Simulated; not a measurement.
# Si2W: an elastic constant from a strain scan

Theory: DFT PBE, scalar-relativistic, plane waves, PAW. Settings: plane waves to 420 eV, k-mesh 20×20×20 (Γ-centred), Gaussian smearing 0.15 eV. Spin–orbit coupling is left out, which can shift energies with elements as heavy as these. No spin polarisation. Energies are free energies at this smearing, counted from the undisturbed cell; pressure is positive in compression.

The starting cell (relaxed at this level):

```
CELL_PARAMETERS angstrom
-1.61450 1.61450 3.93341
1.61450 -1.61450 3.93341
1.61450 1.61450 -3.93341
ATOMIC_POSITIONS crystal
Si 0.33457 0.33457 0.00000
Si 0.66543 0.66543 0.00000
W 0.00000 0.00000 0.00000
```

The cell is strained by ε times the Voigt pattern (0, 0, 1, 0, 0, 0) (xx, yy, zz, yz, xz, xy; engineering shear) with fractional coordinates fixed. The cell holds 3 atoms in V0 = 41.01 Å³. The stress column is τ = (1/V0) dE/dε, got from the stress tensor σ (compression positive) at each point as −det(1 + εP) σ : P(1 + εP)⁻¹, with P the pattern as a tensor.

```csv
ε,ΔE (meV/atom),τ (GPa)
-0.0200,?,?
-0.0100,2.381,-5.617
0.0000,0.000,-0.048
0.0050,0.537,2.546
0.0150,4.798,7.361
```

**Question.** Which combination of elastic constants does this scan measure, and how large is it?

**Answer.** For small ε, τ = τ0 + Kε with K = pᵀCp, which for this pattern is C33 in the Cartesian frame shown. The parabola through τ at ε = -0.0100, 0 and 0.0050 has slope K = 532 GPa at zero. The energies per cell, E = NΔE, of the same two points give K = 2[E(ε₊)/ε₊ − E(ε₋)/ε₋]/[(ε₊ − ε₋)V0] = 540 GPa, in agreement. These are clamped-ion values.

**Question.** Predict the withheld row at ε = -0.0200 from the harmonic law, and compare.

**Answer.** ΔE = V0(τ0 ε + Kε²/2)/N = 9.152 meV/atom and τ = -10.68 GPa. The calculation gives 9.732 meV/atom and -11.70 GPa: the energy lies 6 % above the harmonic value, as bonds stiffen under compression.

Forces appear on the atoms along this scan, and letting them relax would lower the energy and soften the response. In a metal these slopes depend on the k mesh and the smearing.

Cost: 5 runs of about 1.3 core-minutes in all, on Intel Xeon 6975P-C (Granite Rapids) (shared hosts).